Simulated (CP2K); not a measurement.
Runs of CP2K 2026.2 on CaC2. It takes space group I4/mmm (No. 139, tetragonal). The conventional cell has a = 3.869 Å, b = 3.869 Å, c = 6.404 Å, α = 90.00°, β = 90.00°, γ = 90.00°. Ca (site symmetry 4/mmm) is surrounded by 10 C at 2.58 to 2.81 Å. Around C (site symmetry 4mm) lie 1 C at 1.25 Å. The cell comes from a database or a generator and needn't be the stable form of this composition.

```tsv
level	potentials or basis	ADDED_MOS	CUTOFF of the grids	gap on the mesh (eV)	pressure (GPa)	largest force (eV/Å)
LDA	POTENTIAL_UZH Ca GTH-PBE-q10, C GTH-PBE-q4; TZVP-MOLOPT-PBE-GTH basis	[12]	675 Ry	1.15	-1.9	1.18
PBEsol	GTH_POTENTIALS Ca GTH-PBE-q10, C GTH-PBE-q4; DZVP-MOLOPT-SR-GTH basis	[12]	550 Ry	1.09	-0.9	1.03
PBEsol	GTH_POTENTIALS Ca GTH-PBE-q10, C GTH-PBE-q4; TZVP-MOLOPT-SR-GTH, TZVP-MOLOPT-GTH basis	[12]	550 Ry	1.22	-0.4	0.86
PBEsol	POTENTIAL_UZH Ca GTH-PBE-q10, C GTH-PBE-q4; TZV2P-MOLOPT-PBE-GTH basis	[12]	550 Ry	1.22	-0.7	0.93
PBEsol	POTENTIAL_UZH Ca GTH-PBE-q10, C GTH-PBE-q4; DZVP-MOLOPT-PBE-GTH basis	[12]	550 Ry	1.16	-0.4	1.05
PBEsol	POTENTIAL_UZH Ca GTH-PBE-q10, C GTH-PBE-q4; ccGRB-D basis	[12]	550 Ry	1.62	8.4	3.24
PBEsol	POTENTIAL_UZH Ca GTH-PBE-q10, C GTH-PBE-q4; TZVP-MOLOPT-PBE-GTH basis	[12]	675 Ry	1.21	-0.3	1.00
PBEsol	GTH_POTENTIALS Ca GTH-PBE-q10, C GTH-PBE-q4; SZV-MOLOPT-SR-GTH basis	[4]	550 Ry	1.69	2.6	1.16
r2SCAN	POTENTIAL_UZH Ca GTH-PBE-q10, C GTH-PBE-q4; TZVP-MOLOPT-PBE-GTH basis	[12]	675 Ry	(a)	0.6	(b)
PBEsol	POTENTIAL_UZH Ca GTH-PBE-q10, C GTH-PBE-q4; TZVP-MOLOPT-PBE-GTH basis	[12]	550 Ry	1.21	-0.3	1.00
```

Alike in all rows: task band structure; no spin polarisation; cell as given; k mesh 10 × 10 × 10; smearing fermi-dirac 0.05 eV.

**Question.** Estimate the missing entries.

**Answer.** (a) 1.66; (b) 0.25.

Caveats: the potentials were made for another functional, which shifts forces and pressure; the basis of atomic orbitals isn't converged, which shifts pressures, moduli and gaps; a minimal basis gives rough bond lengths, pressures and levels (some runs).

Wall-clock times with 3 atoms in the input: PBEsol band structure (8 runs), 14 s to 2.4 min each; LDA band structure, 56 s; r2SCAN band structure, 1.9 min. They ran on one thread of Arm Neoverse V1. Launch command: `OMP_NUM_THREADS=1 cp2k.psmp -i cac2_bands.inp -o cac2_bands.out`. This isn't a like-for-like benchmark. The hosts were shared with other jobs, which can slow a run.
